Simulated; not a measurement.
Rough cost of magnetic runs on GdFeC2 (Amm2), 2 threads of Arm Neoverse V2, on a shared host.

```
Gd Fe C
1.0
     3.69569    0.00000    0.00000
     0.00000    2.27622    2.99267
     0.00000   -2.27622    2.99267
Gd Fe C
1 1 2
Direct
  0.00000 0.99370 0.99370
  0.50000 0.39068 0.39068
  0.50000 0.54620 0.85441
  0.50000 0.85441 0.54620
```

| run | functional, mesh | k points solved | bands | iterations | wall time (s) | peak memory (GiB) |
| --- | --- | --- | --- | --- | --- | --- |
| PAW: U = 1 eV on Gd f | PBEsol, 9×9×9 | 125 | 32 | 17 | 47 | 0.74 |
| LAPW: U = 3 eV on Gd f | PBEsol, 9×9×9 | 125 | 45 | 20 | 620 | 1.9 |
| PAW: U = 5 eV on Gd f | PBEsol, 9×9×9 | 125 | 33 | 20 | 62 | 0.69 |
| PAW: U = 3 eV on Gd f | PBEsol, 9×9×9 | 125 | 33 | 20 | 62 | 0.68 |
| LAPW: U = 1 eV on Gd f | PBEsol, 9×9×9 | 125 | 45 | 16 | 450 | 1.9 |
| LAPW: no U | PBEsol, 9×9×9 | 125 | 45 | 15 | 410 | 1.7 |
| PAW: no U | PBEsol, 9×9×9 | 125 | 32 | 15 | 40 | 0.66 |

**Question.** Roughly how much dearer is an iteration by LAPW than by PAW among the runs with the first row's mesh and spin treatment (collinear)?

**Answer.** About 10 times (medians of wall time over iterations; times from a shared host are rough).

Runs with the default search for lower states can spend part of their time in further cycles.
